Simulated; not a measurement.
# Zr₃O: a line through an energy map

One line of a two-coordinate grid on Zr₃O (P6_322, No. 182; 8 atoms in the cell): c/a of the conventional cell at fixed volume is varied, at shift of Zr1 along [1 0 0] = 0.15 Å.

The COD entry's cell or inner coordinates are ideal or old and differ from later refinements, so a difference from it is no clean test against experiment.

Program: an electronic-structure code. Level of theory: DFT PBE, scalar-relativistic, plane waves, PAW. These are calculated values, not measurements.

16 further runs of the same task are left out: 1 that didn't finish, 15 set aside as unsound or not needed.

## (1) Starting point

It takes space group P6_322 (No. 182, hexagonal). Conventional cell: a = 5.652 Å, b = 5.652 Å, c = 5.216 Å, α = 90.00°, β = 90.00°, γ = 120.00°. Around Zr (site symmetry 2) lie 2 O at 2.28 Å. Around O (site symmetry 32) lie 6 Zr at 2.28 Å.

Coordinates:

```cif
data_structure
_symmetry_space_group_name_H-M 'P6_322'
_symmetry_Int_Tables_number 182
_cell_length_a 5.6517
_cell_length_b 5.6517
_cell_length_c 5.2160
_cell_angle_alpha 90.000
_cell_angle_beta 90.000
_cell_angle_gamma 120.000
_cell_volume 144.29
loop_
_atom_site_label
_atom_site_type_symbol
_atom_site_symmetry_multiplicity
_atom_site_Wyckoff_symbol
_atom_site_fract_x
_atom_site_fract_y
_atom_site_fract_z
_atom_site_occupancy
Zr1 Zr 6 g 0.33945 0.00000 0.00000 1
O1 O 2 c 0.33333 0.66667 0.25000 1
```

It is the result of an earlier relaxation at this level (volume 18.04 Å³/atom; gap on the mesh: none (metal)).

## (2) What is varied

Atoms count from 1 in the order of the input.

The energy is mapped over a free internal coordinate and the cell.

First coordinate, shift of Zr1 along [1 0 0], its symmetry partners moved as symmetry demands (measured in the relaxed cell): 7 values from −0.15 Å. Second coordinate, c/a of the conventional cell at fixed volume: 7 values from 0.803 to 1.043.

Nothing else is relaxed (all other coordinates fixed). Energies count from the relaxed crystal. Points are written as (first, second).

## (3) Grid point (0.15 Å, 0.843)

Input file input.yaml:

```yaml
crystal:
  lattice:
    - [5.8251652182, 0.0, 0.0]
    - [-2.9125826091, 5.0447410602, 0.0]
    - [0.0, 0.0, 4.9100317624]
  atoms:
    - { symbol: Zr, position: [0.3659882995, 0.0, 0.0] }
    - { symbol: Zr, position: [0.3659882995, 0.3659882995, 0.5] }
    - { symbol: Zr, position: [0.0, 0.3659882995, 0.0] }
    - { symbol: Zr, position: [0.6340117005, 0.0, 0.5] }
    - { symbol: Zr, position: [0.6340117005, 0.6340117005, 0.0] }
    - { symbol: Zr, position: [0.0, 0.6340117005, 0.5] }
    - { symbol: O, position: [0.3333333333, 0.6666666667, 0.25] }
    - { symbol: O, position: [0.6666666667, 0.3333333333, 0.75] }
basis:
  ecutwfc: 520.0
kpoints:
  mp_grid: { grid: [9, 9, 8] }
hamiltonian:
  xc: pbe
  pseudopotentials: { kind: paw, paw: { folder: soft_1 } }
scf:
  occupations: { method: gaussian, width: 0.15 }
output:
  forces: true
  stress: true
  eigenvalues: true
```

Command:

```
$ dft run input.yaml --threads 4 --pin off --max-ram 8192MiB --backend cpu --events-out ev --progress --plain --runs-dir out
```

The log of the run, shortened:

```text
Warning: RAYON_NUM_THREADS=4 ignored (pool sized by the plan → 4); use --threads N
[...]
Pseudopotentials: kind: paw
Pseudopotential: Zr, paw, valence charge 12, recommended cutoff 420 eV (normal), <dir>
Pseudopotential: O, paw, valence charge 6, recommended cutoff 420 eV (normal), <dir>
Functional definition: PBE
[...]
Crystal: 8 atoms, lattice volume = 144.288 Å³
Basis set: ecut = 520 eV, 3847 PW (Γ), exchange–correlation on 90×90×80 points (8 copies of the dense FFT grid, shifted against one another)
Bands: 51, of which v1, the nominal top of the filled ones, is band 42 counted from 1 (41 counted from 0)
Symmetry: 12 space group operations
Space group: P6322 (ITA 182), of the structure as read, at distance tolerance 5.2e-5 Å
k-points: 60 of 648 (time reversal used)
[...]
SCF iter   1: F=—  HF=-26249.679744 eV  |F-HF|=—  |Δ(HF+E_count)|=         —  Δρ=1.34e-1  dr2=3.31e1  ethr=3.10e-3  ⟨swp⟩=6.7  Hψ=12414  notcnv=0
[...]
SCF iter   9: F=-26243.151552 eV  HF=-26243.151552 eV  |F-HF|=1.02e-10  |Δ(HF+E_count)|=   4.93e-8  Δρ=1.25e-6  dr2=2.10e-9  ethr=1.19e-10  ⟨swp⟩=15.7  Hψ=14673  notcnv=0
[...]
SCF converged after 9 iterations
Free energy (F): -26243.151552 eV
[...]
E sigma→0 (E₀):  -26243.109517 eV
Entropy (-TS):   -0.084069 eV (-10.509 meV/atom)
Fermi energy:    14.645622 eV
[...]
--- Forces (eV/Å), atoms counted from 1 ---
  atom   1  Zr    -1.52262173     0.00000000     0.00000000
  atom   2  Zr    -0.76131086    -1.31862910     0.00000000
  atom   3  Zr     0.76131086    -1.31862910    -0.00000000
  atom   4  Zr     1.52262173    -0.00000000     0.00000000
  atom   5  Zr     0.76131086     1.31862910     0.00000000
  atom   6  Zr    -0.76131086     1.31862910    -0.00000000
  atom   7  O      0.00000000     0.00000000     0.00000000
  atom   8  O     -0.00000000    -0.00000000     0.00000000
[...]
--- Stress (GPa, compression-positive) ---
        1.518389      -0.000000       0.000000
       -0.000000       1.518389       0.000000
        0.000000       0.000000      14.905865
  P = ⅓ Tr σ = 5.9809 GPa (59.809 kbar)
--- Band table (eV; the first three rows and the last of 60) ---
[...]
```

Run time: 15 s. Hardware: 4 threads of Arm Neoverse V1, shared host; peak memory 0.75 GiB.

On the map this point reads 136 meV/atom.

## (4) The run at (0.15 Å, 0.883)

Edit input.yaml of step 3 so:

```diff
@@ -2,5 +2,5 @@
   lattice:
-    - [5.8251652182, 0.0, 0.0]
-    - [-2.9125826091, 5.0447410602, 0.0]
-    - [0.0, 0.0, 4.9100317624]
+    - [5.7358320548, 0.0, 0.0]
+    - [-2.8679160274, 4.9673762713, 0.0]
+    - [0.0, 0.0, 5.0641661211]
   atoms:
```

Command:

```
$ dft run input.yaml --threads 4 --pin off --max-ram 8192MiB --backend cpu --events-out ev --progress --plain --runs-dir out
```

The log of the run, shortened:

```text
Warning: RAYON_NUM_THREADS=4 ignored (pool sized by the plan → 4); use --threads N
[...]
[... 4 set-up lines as earlier in the session ...]
[...]
Crystal: 8 atoms, lattice volume = 144.288 Å³
Basis set: ecut = 520 eV, 3943 PW (Γ), exchange–correlation on 90×90×80 points (8 copies of the dense FFT grid, shifted against one another)
Bands: 51, of which v1, the nominal top of the filled ones, is band 42 counted from 1 (41 counted from 0)
[... 2 set-up lines as earlier in the session ...]
k-points: 60 of 648 (time reversal used)
[...]
SCF iter   1: F=—  HF=-26249.859536 eV  |F-HF|=—  |Δ(HF+E_count)|=         —  Δρ=1.33e-1  dr2=3.25e1  ethr=3.10e-3  ⟨swp⟩=7.0  Hψ=12139  notcnv=0
[...]
SCF converged after 9 iterations
Free energy (F): -26243.421866 eV
[...]
E sigma→0 (E₀):  -26243.378754 eV
Entropy (-TS):   -0.086224 eV (-10.778 meV/atom)
Fermi energy:    14.655574 eV
[...]
--- Forces (eV/Å), atoms counted from 1 ---
  atom   1  Zr    -1.49147478     0.00000000     0.00000000
  atom   2  Zr    -0.74573739    -1.29165505     0.00000000
  atom   3  Zr     0.74573739    -1.29165505    -0.00000000
  atom   4  Zr     1.49147478    -0.00000000    -0.00000000
  atom   5  Zr     0.74573739     1.29165505     0.00000000
  atom   6  Zr    -0.74573739     1.29165505    -0.00000000
  atom   7  O      0.00000000     0.00000000     0.00000000
  atom   8  O     -0.00000000    -0.00000000    -0.00000000
[...]
--- Stress (GPa, compression-positive) ---
        3.552497      -0.000000       0.000000
       -0.000000       3.552497       0.000000
       -0.000000       0.000000       9.622767
  P = ⅓ Tr σ = 5.5759 GPa (55.759 kbar)
--- Band table (eV; the first three rows and the last of 60) ---
[...]
```

Wall time 15 s (4 threads of Arm Neoverse V1, shared host); peak memory 0.75 GiB.

Energy on the map's scale: 103 meV/atom.

## (5) The run at (0.15 Å, 0.923)

Edit input.yaml of step 4 so:

```diff
@@ -2,5 +2,5 @@
   lattice:
-    - [5.7358320548, 0.0, 0.0]
-    - [-2.8679160274, 4.9673762713, 0.0]
-    - [0.0, 0.0, 5.0641661211]
+    - [5.6517075996, 0.0, 0.0]
+    - [-2.8258537998, 4.894522356, 0.0]
+    - [0.0, 0.0, 5.2160461744]
   atoms:
```

Command:

```
$ dft run input.yaml --threads 4 --pin off --max-ram 8192MiB --backend cpu --events-out ev --progress --plain --runs-dir out
```

The log of the run, shortened:

```text
Warning: RAYON_NUM_THREADS=4 ignored (pool sized by the plan → 4); use --threads N
[...]
[... 4 set-up lines as earlier in the session ...]
[...]
Crystal: 8 atoms, lattice volume = 144.288 Å³
Basis set: ecut = 520 eV, 3883 PW (Γ), exchange–correlation on 90×90×80 points (8 copies of the dense FFT grid, shifted against one another)
Bands: 51, of which v1, the nominal top of the filled ones, is band 42 counted from 1 (41 counted from 0)
[... 2 set-up lines as earlier in the session ...]
k-points: 60 of 648 (time reversal used)
[...]
SCF iter   1: F=—  HF=-26249.894801 eV  |F-HF|=—  |Δ(HF+E_count)|=         —  Δρ=1.33e-1  dr2=3.23e1  ethr=3.10e-3  ⟨swp⟩=6.4  Hψ=11978  notcnv=0
[...]
SCF converged after 9 iterations
Free energy (F): -26243.496426 eV
[...]
E sigma→0 (E₀):  -26243.453046 eV
Entropy (-TS):   -0.086760 eV (-10.845 meV/atom)
Fermi energy:    14.665928 eV
[...]
--- Forces (eV/Å), atoms counted from 1 ---
  atom   1  Zr    -1.47377095     0.00000000     0.00000000
  atom   2  Zr    -0.73688548    -1.27632309     0.00000000
  atom   3  Zr     0.73688548    -1.27632309    -0.00000000
  atom   4  Zr     1.47377095     0.00000000    -0.00000000
  atom   5  Zr     0.73688548     1.27632309    -0.00000000
  atom   6  Zr    -0.73688548     1.27632309    -0.00000000
  atom   7  O     -0.00000000     0.00000000     0.00000000
  atom   8  O     -0.00000000    -0.00000000     0.00000000
[...]
--- Stress (GPa, compression-positive) ---
        5.404564      -0.000000      -0.000000
       -0.000000       5.404564      -0.000000
       -0.000000       0.000000       5.124131
  P = ⅓ Tr σ = 5.3111 GPa (53.111 kbar)
--- Band table (eV; the first three rows and the last of 60) ---
[...]
```

Wall time 15 s (4 threads of Arm Neoverse V1, shared host); peak memory 0.75 GiB.

That is 93 meV/atom from the zero.

## (6) Point (0.15 Å, 0.963)

Edit input.yaml of step 5 so:

```diff
@@ -2,5 +2,5 @@
   lattice:
-    - [5.6517075996, 0.0, 0.0]
-    - [-2.8258537998, 4.894522356, 0.0]
-    - [0.0, 0.0, 5.2160461744]
+    - [5.5723690329, 0.0, 0.0]
+    - [-2.7861845164, 4.8258131417, 0.0]
+    - [0.0, 0.0, 5.3656341417]
   atoms:
```

Command:

```
$ dft run input.yaml --threads 4 --pin off --max-ram 8192MiB --backend cpu --events-out ev --progress --plain --runs-dir out
```

The log of the run, shortened:

```text
[...]
SCF converged after 9 iterations
Free energy (F): -26243.426208 eV
[...]
E sigma→0 (E₀):  -26243.383002 eV
Entropy (-TS):   -0.086412 eV (-10.801 meV/atom)
Fermi energy:    14.668104 eV
[...]
--- Forces (eV/Å), atoms counted from 1 ---
  atom   1  Zr    -1.46631321     0.00000000     0.00000000
  atom   2  Zr    -0.73315660    -1.26986449     0.00000000
  atom   3  Zr     0.73315660    -1.26986449     0.00000000
  atom   4  Zr     1.46631321    -0.00000000    -0.00000000
  atom   5  Zr     0.73315660     1.26986449     0.00000000
  atom   6  Zr    -0.73315660     1.26986449     0.00000000
  atom   7  O     -0.00000000     0.00000000     0.00000000
  atom   8  O      0.00000000    -0.00000000    -0.00000000
[...]
--- Stress (GPa, compression-positive) ---
        6.810282      -0.000000       0.000000
       -0.000000       6.810282       0.000000
        0.000000      -0.000000       1.862131
  P = ⅓ Tr σ = 5.1609 GPa (51.609 kbar)
--- Band table (eV; the first three rows and the last of 60) ---
[...]
```

Wall time 16 s (4 threads of Arm Neoverse V1, shared host); peak memory 0.75 GiB.

That is 102 meV/atom from the zero.

## (7) The run at (0.15 Å, 1.003)

Edit input.yaml of step 6 so:

```diff
@@ -2,5 +2,5 @@
   lattice:
-    - [5.5723690329, 0.0, 0.0]
-    - [-2.7861845164, 4.8258131417, 0.0]
-    - [0.0, 0.0, 5.3656341417]
+    - [5.4972782768, 0.0, 0.0]
+    - [-2.7486391384, 4.7607826393, 0.0]
+    - [0.0, 0.0, 5.5132203838]
   atoms:
```

Command:

```
$ dft run input.yaml --threads 4 --pin off --max-ram 8192MiB --backend cpu --events-out ev --progress --plain --runs-dir out
```

The log of the run, shortened:

```text
[...]
SCF converged after 8 iterations
Free energy (F): -26243.259797 eV
[...]
E sigma→0 (E₀):  -26243.220776 eV
Entropy (-TS):   -0.078041 eV (-9.755 meV/atom)
Fermi energy:    14.668812 eV
[...]
--- Forces (eV/Å), atoms counted from 1 ---
  atom   1  Zr    -1.48629936     0.00000000     0.00000000
  atom   2  Zr    -0.74314968    -1.28717300     0.00000000
  atom   3  Zr     0.74314968    -1.28717300    -0.00000000
  atom   4  Zr     1.48629936    -0.00000000    -0.00000000
  atom   5  Zr     0.74314968     1.28717300     0.00000000
  atom   6  Zr    -0.74314968     1.28717300    -0.00000000
  atom   7  O      0.00000000     0.00000000    -0.00000000
  atom   8  O      0.00000000    -0.00000000    -0.00000000
[...]
--- Stress (GPa, compression-positive) ---
        8.012214      -0.000000      -0.000000
       -0.000000       8.012214       0.000000
        0.000000      -0.000000      -0.679693
  P = ⅓ Tr σ = 5.1149 GPa (51.149 kbar)
--- Band table (eV; the first three rows and the last of 60) ---
[...]
```

Run time: 15 s. Hardware: 4 threads of Arm Neoverse V1, shared host; peak memory 0.76 GiB.

That is 123 meV/atom from the zero.

## (8) Point (0.15 Å, 1.043)

Edit input.yaml of step 7 so:

```diff
@@ -2,5 +2,5 @@
   lattice:
-    - [5.4972782768, 0.0, 0.0]
-    - [-2.7486391384, 4.7607826393, 0.0]
-    - [0.0, 0.0, 5.5132203838]
+    - [5.4260781335, 0.0, 0.0]
+    - [-2.7130390668, 4.6991215066, 0.0]
+    - [0.0, 0.0, 5.6588568855]
   atoms:
```

Command:

```
$ dft run input.yaml --threads 4 --pin off --max-ram 8192MiB --backend cpu --events-out ev --progress --plain --runs-dir out
```

The log of the run, shortened:

```text
[...]
SCF converged after 8 iterations
Free energy (F): -26243.014259 eV
[...]
E sigma→0 (E₀):  -26242.979707 eV
Entropy (-TS):   -0.069104 eV (-8.638 meV/atom)
Fermi energy:    14.672014 eV
[...]
--- Forces (eV/Å), atoms counted from 1 ---
  atom   1  Zr    -1.51468515    -0.00000000    -0.00000000
  atom   2  Zr    -0.75734258    -1.31175582     0.00000000
  atom   3  Zr     0.75734258    -1.31175582    -0.00000000
  atom   4  Zr     1.51468515     0.00000000     0.00000000
  atom   5  Zr     0.75734258     1.31175582     0.00000000
  atom   6  Zr    -0.75734258     1.31175582    -0.00000000
  atom   7  O     -0.00000000    -0.00000000    -0.00000000
  atom   8  O      0.00000000     0.00000000    -0.00000000
[...]
--- Stress (GPa, compression-positive) ---
        9.250033       0.000000      -0.000000
        0.000000       9.250033       0.000000
       -0.000000      -0.000000      -2.923863
  P = ⅓ Tr σ = 5.1921 GPa (51.921 kbar)
--- Band table (eV; the first three rows and the last of 60) ---
[...]
```

Run time: 14 s. Hardware: 4 threads of Arm Neoverse V1, shared host; peak memory 0.76 GiB.

That is 154 meV/atom from the zero.

## (9) Results

```
c/a of the conventional cell at fixed volume  step  energy (meV/atom)  slope (meV/atom per unit)  pressure (GPa)  largest force on an atom (eV/Å)
                                       0.803     –                199                      −1955            6.51                            1.557
                                       0.843     3                136                      −1192            5.98                            1.523
                                       0.883     4                103                       −516            5.58                            1.491
                                       0.923     5                 93                         23            5.31                            1.474
                                       0.963     6                102                        386            5.16                            1.466
                                       1.003     7                123                        650            5.12                            1.486
                                       1.043     8                154                        876            5.19                            1.515
```

Energies count from the relaxed crystal. Rows without a step come from runs not printed here or follow by symmetry. Slopes come from the forces (and the stress, where the cell changes), not from differences of energies.

In words: Along the line the energy is lowest at 0.923, 93 meV/atom from the zero. A fit to energies and slopes at the lowest point and its two neighbours puts the minimum at 0.9209, with a curvature of about 12000 meV/atom per (unit)². The well is lopsided: two grid steps out, the energy rises by 43 meV/atom towards smaller values and 30 meV/atom towards larger ones. The highest point computed, at 0.803, lies 106 meV/atom above the lowest. This is one cut through a surface in two coordinates; the map's lowest point lies off it.
